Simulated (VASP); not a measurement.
Input of a VASP 6.6.1 run:

INCAR

```
ALGO = Normal
EDIFF = 1E-6
EDIFFG = -0.01
ENCUT = 600
GGA = PE
IBRION = 2
ISIF = 3
ISMEAR = 1
KPAR = 4
LASPH = T
LCHARG = F
LREAL = F
LWAVE = F
NELM = 80
NSW = 90
PREC = Accurate
SIGMA = 0.1
```

The input KPOINTS:

```
k-points
0
Gamma
  15 15 2
```

File POSCAR:

```
Ti3AlC2
1.0
    3.0720000000      0.0000000000      0.0000000000
   -1.5360000000      2.6604300404      0.0000000000
    0.0000000000      0.0000000000     18.7300000000
Ti Al C
6 2 4
Direct
    0.0000000000      0.0000000000      0.0000000000
    0.0000000000      0.0000000000      0.5000000000
    0.3333333333      0.6666666667      0.1290000000
    0.6666666667      0.3333333333      0.6290000000
    0.3333333333      0.6666666667      0.3710000000
    0.6666666667      0.3333333333      0.8710000000
    0.0000000000      0.0000000000      0.2500000000
    0.0000000000      0.0000000000      0.7500000000
    0.3333333333      0.6666666667      0.5701000000
    0.6666666667      0.3333333333      0.0701000000
    0.3333333333      0.6666666667      0.9299000000
    0.6666666667      0.3333333333      0.4299000000
```

Potentials or basis: VASP PAW PBE potentials, release 64 (Ti_sv, Al, C).

The run is started by

```bash
$ cat potpaw_PBE.64/Ti_sv/POTCAR potpaw_PBE.64/Al/POTCAR potpaw_PBE.64/C/POTCAR > POTCAR
$ mpirun -np 4 vasp_std > vasp.out
```

Question: Estimate the relaxed volume.

Answer: 12.77 Å³/atom.

Question: Estimate the space group after relaxing (to 0.05 Å).

Answer: P6_3/mmc (No. 194).

Question: What does it give for the relaxed cell?

Answer: a = 3.080 Å, b = 3.080 Å, c = 18.652 Å, α = 90.00°, β = 90.00°, γ = 120.00°.

Question: Estimate the band gap on the k mesh.

Answer: None (metal or under the smearing width).

Forces on the atoms (eV/Å):
```
Ti   0.000  0.000  0.000
Ti   0.000  0.000  0.000
Ti   0.000  0.000  0.001
Ti   0.000  0.000  0.001
Ti   0.000  0.000 -0.001
Ti   0.000  0.000 -0.001
Al   0.000  0.000  0.000
Al   0.000  0.000  0.000
C    0.000  0.000  0.002
C    0.000  0.000  0.002
C    0.000  0.000 -0.002
C    0.000  0.000 -0.002
```

Timing: the PBE cell relaxation behind this (12 atoms in its input) took 18 min on 4 MPI ranks of Intel Xeon Platinum 8488C (Sapphire Rapids). The host was shared with other jobs, which can slow a run.
